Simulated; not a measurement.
Input, command and steps of a relaxation.

```yaml
crystal:
  lattice:
    - [-2.315, 2.315, 7.78]
    - [2.315, -2.315, 7.78]
    - [2.315, 2.315, -7.78]
  atoms:
    - { symbol: Ca, position: [0.5, 0.0, 0.5] }
    - { symbol: Ca, position: [0.0, 0.5, 0.5] }
    - { symbol: Ca, position: [0.328, 0.328, 0.0] }
    - { symbol: Ca, position: [0.672, 0.672, 0.0] }
    - { symbol: As, position: [0.135, 0.135, 0.0] }
    - { symbol: As, position: [0.865, 0.865, 0.0] }
basis:
  ecutwfc: 420
kpoints:
  mp_grid: { grid: [6, 6, 6] }
hamiltonian:
  xc: pbe
scf:
  occupations: { method: gaussian, width: 0.1 }
  lower_state_search: "off"
output:
  forces: true
  stress: true
  eigenvalues: true
relax:
  adjacent_minimum: "off"
  f_tol: 0.04
  max_steps: 70
  cell: { stress_tol: 0.4 }
```

```bash
dft run input.yaml --threads 1 --pin off --max-ram 2560MiB --backend cpu --events-out ev --progress --plain --runs-dir out
```

The calculation used an electronic-structure code, DFT PBE, scalar-relativistic, plane waves, PAW.

Of 4 frames 3 are shown, positions in Å and forces in eV/Å; the SCF threshold varies from step to step. Steps run on the plane waves of an earlier cell, with a Pulay correction in the pressure. The basis is chosen afresh for the last frame, the zero of the energies, and at times for earlier ones too; energy and pressure step there, also at an unchanged geometry.

```xyz
6
Lattice="-2.3150 2.3150 7.7800 2.3150 -2.3150 7.7800 2.3150 2.3150 -7.7800" Properties=species:S:1:pos:R:3:forces:R:3 pbc="T T T" step=1 free_energy_over_end_meV_per_atom=14.96 pressure_GPa=0.02
Ca    0.0000    2.3150    0.0000    0.0000    0.0000    0.0000
Ca    2.3150    0.0000    0.0000    0.0000    0.0000    0.0000
Ca    0.0000    0.0000    5.1037    0.0000    0.0000   -0.5906
Ca    0.0000    0.0000   10.4563    0.0000    0.0000    0.5906
As    0.0000    0.0000    2.1006    0.0000    0.0000   -0.0230
As    0.0000    0.0000   13.4594    0.0000    0.0000    0.0230
6
Lattice="-2.2769 2.2769 7.9540 2.2769 -2.2769 7.9540 2.2769 2.2769 -7.9540" Properties=species:S:1:pos:R:3:forces:R:3 pbc="T T T" step=2 free_energy_over_end_meV_per_atom=7.03 pressure_GPa=0.30
Ca    0.0000    2.2769    0.0000    0.0000    0.0000    0.0000
Ca    2.2769    0.0000    0.0000    0.0000    0.0000    0.0000
Ca    0.0000    0.0000    5.0186    0.0000    0.0000    0.4036
Ca    0.0000    0.0000   10.8895    0.0000    0.0000   -0.4036
As    0.0000    0.0000    2.1006    0.0000    0.0000    0.1782
As    0.0000    0.0000   13.8074    0.0000    0.0000   -0.1782
6
Lattice="-2.2912 2.2912 7.9208 2.2912 -2.2912 7.9208 2.2912 2.2912 -7.9208" Properties=species:S:1:pos:R:3:forces:R:3 pbc="T T T" step=4 free_energy_over_end_meV_per_atom=0.00 pressure_GPa=-0.09
Ca    0.0000    2.2912    0.0000    0.0000    0.0000    0.0000
Ca    2.2912    0.0000    0.0000    0.0000    0.0000    0.0000
Ca    0.0000    0.0000    5.0798    0.0000    0.0000    0.0033
Ca    0.0000    0.0000   10.7618    0.0000    0.0000   -0.0033
As    0.0000    0.0000    2.1264    0.0000    0.0000   -0.0054
As    0.0000    0.0000   13.7151    0.0000    0.0000    0.0054
```

The run took 62 s on 1 thread of Arm Neoverse V1, on a shared host, peak memory 0.47 GiB.

The k mesh is coarse.